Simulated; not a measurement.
TlSn (P4/mmm), one atom moved over a plane

Theory: DFT r2SCAN, scalar-relativistic, plane waves, PAW. The runs took a 500 eV cutoff, a Γ-centred 14×14×12 mesh and Gaussian smearing (0.15 eV). Spin–orbit coupling is left out, which can shift energies with elements as heavy as these. No spin polarisation. Energies are free energies at this smearing, counted from the undisturbed cell; pressure is positive in compression.

Zero of the scan (as given, not relaxed at this level; it stands at 0.1 GPa, and it needn't be the usual structure):

```yaml
crystal:
  lattice:
    - [3.61473, 0.00000, 0.00000]
    - [0.00000, 3.61473, 0.00000]
    - [0.00000, 0.00000, 4.37500]
  atoms:
    - { symbol: Tl, position: [0.00000, 0.00000, 0.00000] }
    - { symbol: Sn, position: [0.50000, 0.50000, 0.50000] }
```

Atom 2 (Sn) is moved by p along (0.707, 0.707, 0.000) and q along (0.000, 0.000, 1.000) (Å), all else fixed. Points are written (p, q).

p was sampled at -0.600, -0.300, 0.000, 0.300, 0.600 and q at -0.600, -0.300, 0.000, 0.300, 0.600.

**Question.** Where on the computed points is the energy highest, and how high?

**Answer.** At (-0.600, -0.600), (-0.600, 0.600), (0.600, -0.600), (0.600, 0.600): 1.05 eV/cell.

**Question.** Away from (0, 0), which computed point is lowest?

**Answer.** (-0.300, 0.000), (0.300, 0.000): 0.04 eV/cell.

The map, in eV/cell:

```csv
p \ q,-0.600,-0.300,0.000,0.300,0.600
-0.600,1.05,0.40,0.19,0.40,1.05
-0.300,0.55,0.17,0.04,0.17,0.55
0.000,0.41,0.10,0.00,0.10,0.41
0.300,0.55,0.17,0.04,0.17,0.55
0.600,1.05,0.40,0.19,0.40,1.05
```

Timing: 9 of the runs behind this (r2SCAN single point; inputs of 2 atoms) took 51 s to 2.9 min of wall time each (median 1.9 min), on one thread of Arm Neoverse V1. Launch command: `dft run input.yaml --threads 1 --pin off --max-ram 2560MiB --backend cpu --events-out ev --progress --plain --runs-dir out`. The hosts were shared, so the times are rough. The program was a development build.
